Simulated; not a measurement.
**What moves the pressure of AgI?**

```
CELL_PARAMETERS angstrom
0.00000 3.08450 3.08450
3.08450 0.00000 3.08450
3.08450 3.08450 0.00000
ATOMIC_POSITIONS crystal
Ag 0.00000 0.00000 0.00000
I 0.50000 0.50000 0.50000
```

Atom numbers follow the list: Ag1, I2.

Structure from Materials Project entry mp-22919 (possibly hypothetical), not relaxed further.

Theory: DFT, LDA, all-electron LAPW, scalar-relativistic.

Settings: a Γ-centred 9×9×9 k mesh, Fermi–Dirac smearing of 0.03 eV, basis error target 0.25 meV/atom, no spin polarisation.

Spin–orbit coupling is off unless a change turns it on.

In this reference run the pressure is -5.2 GPa (positive in compression). Each change below is made alone, on the same k mesh, with fractional coordinates held unless an atom is moved; x, y and z are the Cartesian axes.

Q: One change shifts the pressure by -0.5 GPa. Which?
A. functional pbesol
B. spin-orbit coupling on
C. functional r2scan
D. volume scaled by 0.98
E. volume scaled by 1.02
F. functional pbe

A: E. The others give: volume scaled by 0.98, +0.5 GPa; spin-orbit coupling on, +0.1 GPa; functional r2scan, +4.4 GPa; functional pbesol, +1.9 GPa; functional pbe, +5.0 GPa.

Cost: 7 timed runs behind this (inputs of 2 atoms) needed 11 s to 2.4 min of wall time each (median 17 s), on one thread (processor not recorded). The program was a development build.
